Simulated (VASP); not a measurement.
# Settings for MgF₂: self-consistent run

MgF₂, Cm (no. 8), 6 atoms in the cell. LDA; PAW potentials Mg, F (LDA set). VASP 6.6.1. The cell is changed on purpose: last atom moved by 0.05 Å along z, cell strained by +1.5% along z.

Wanted: energy within 2 meV/atom; forces within 0.01 eV/Å.

What the run is for: forces.

POSCAR:
```
MgF2
1.0
    4.6250000000      0.0000000000      0.0000000000
    0.0000000000      4.6250000000      0.0000000000
    0.0000000000      0.0000000000      3.0977800000
Mg F
2 4
Direct
    0.5000000000      0.5000000000      0.5000000000
    0.0000000000      0.0000000000      0.0000000000
    0.8030000000      0.1970000000      0.5000000000
    0.6970000000      0.6970000000      0.0000000000
    0.1970000000      0.8030000000      0.5000000000
    0.3030000000      0.3030000000      0.0163827000
```

The series start from Plane-wave cutoff (eV): 520; k-point mesh: 5 × 5 × 7; Precision mode (PREC): Accurate; Electronic algorithm: ALGO=Normal; Delay and inner steps: defaults. Each series keeps the choices made before it, and each single choice may use up half of a tolerance.

## Plane-wave cutoff (eV)

| Plane-wave cutoff (eV) | Energy less reference (meV/atom) | Forces, largest deviation (eV/Å) | SCF iterations | Time (s) |
|---|---|---|---|---|
| 320 | -68.5 | 0.053 | 12 | 6.3 |
| 400 | -11.9 | 0.010 | 12 | 7.7 |
| 460 | 1.7 | 0.001 | 11 | 11 |
| 520 | 4.6 | 0.001 | 11 | 12 |
| 600 | 3.0 | 0.001 | 11 | 16 |
| 700 | 0.8 | 0.000 | 11 | 16 |
| 840 (reference) | 0.0 | 0.000 | 11 | 25 |

Chosen: 700, the loosest value from which every tighter one stays within half of the tolerance.

## k-point mesh

| k-point mesh | Energy less reference (meV/atom) | Forces, largest deviation (eV/Å) | SCF iterations |
|---|---|---|---|
| 2 × 2 × 3 | 1.5 | 0.002 | 12 |
| 3 × 3 × 4 | 0.1 | 0.000 | 11 |
| 3 × 3 × 5 | 0.1 | 0.000 | 12 |
| 4 × 4 × 6 | 0.0 | 0.000 | 11 |
| 5 × 5 × 7 | 0.0 | 0.000 | 11 |
| 6 × 6 × 9 | 0.0 | 0.000 | 11 |
| 8 × 8 × 11 (reference) | 0.0 | 0.000 | 11 |

Chosen: 3 × 3 × 4.

## Precision mode (PREC)

| Precision mode (PREC) | Energy less reference (meV/atom) | Forces, largest deviation (eV/Å) | SCF iterations | Time (s) |
|---|---|---|---|---|
| SingleN | -1.1 | 0.007 | 11 | 3.5 |
| Normal | -0.1 | 0.002 | 11 | 3.6 |
| Accurate (reference) | 0.0 | 0.000 | 11 | 7.5 |

Chosen: Normal.

## Electronic algorithm

| Electronic algorithm | Energy less reference (meV/atom) | Forces, largest deviation (eV/Å) | SCF iterations | Time (s) |
|---|---|---|---|---|
| ALGO=Normal | 0.0 | 0.000 | 11 | 3.6 |
| ALGO=Fast | 0.0 | 0.000 | 14 | 4.2 |
| ALGO=VeryFast | 0.0 | 0.000 | 19 | 4.8 |
| ALGO=All ISEARCH=1 | 0.0 | 0.000 | 16 | 4.7 |
| ALGO=All ISEARCH=0 | 0.0 | 0.000 | 16 | 4.7 |
| ALGO=Damped TIME=0.4 | 0.0 | 0.000 | 23 | 5.3 |
| ALGO=Damped TIME=0.1 | 0.0 | 0.000 | 38 | 7.6 |
| ALGO=Old Fast | 0.0 | 0.000 | 12 | 4.0 |

Chosen: ALGO=Normal; no other choice that stays within half of the tolerance saves 30 % of the time.

## Delay and inner steps

| Delay and inner steps | Energy less reference (meV/atom) | Forces, largest deviation (eV/Å) | SCF iterations | Time (s) |
|---|---|---|---|---|
| defaults | 0.0 | 0.000 | 11 | 3.6 |
| NELMDL=-2 | 0.0 | 0.000 | 13 | 4.2 |
| NELMDL=-8 | 0.0 | 0.000 | 15 | 4.3 |
| NELMDL=-12 | 0.0 | 0.000 | 19 | 4.9 |
| NRMM=2 | 0.0 | 0.000 | 12 | 3.6 |
| NRMM=6 | 0.0 | 0.000 | 12 | 3.8 |
| WEIMIN=0.001 | 0.0 | 0.000 | 11 | 3.9 |

Chosen: defaults.

## All choices together

| Input | Energy less reference (meV/atom) | Forces, largest deviation (eV/Å) |
|---|---|---|
| the program's defaults (naive) | -12.1 | 0.007 |
| chosen settings | 0.9 | 0.002 |
| reference settings throughout | 0.0 | 0.000 |

The tolerance is met.

## The input

INCAR:
```
GGA = CA ; ISMEAR = 0
SIGMA = 0.03 ; LWAVE = F
LCHARG = F ; ISIF = 2
PREC = Normal ; LASPH = T
LREAL = F ; ALGO = Normal
EDIFF = 1E-6 ; NELM = 120
GGA_COMPAT = F ; ENCUT = 700
EFERMI = MIDGAP ; KPAR = 2
```

KPOINTS:
```
Automatic mesh
0
Gamma
  3 3 4
  0 0 0
```

Commands:
```
cat potpaw_LDA.64/Mg/POTCAR potpaw_LDA.64/F/POTCAR > POTCAR
mpirun -np 2 vasp_std > vasp.out
```

The chosen input took VASP 6.6.1 3.6 s on 2 cores (AMD EPYC 9R45 (Zen 5)), a shared host.
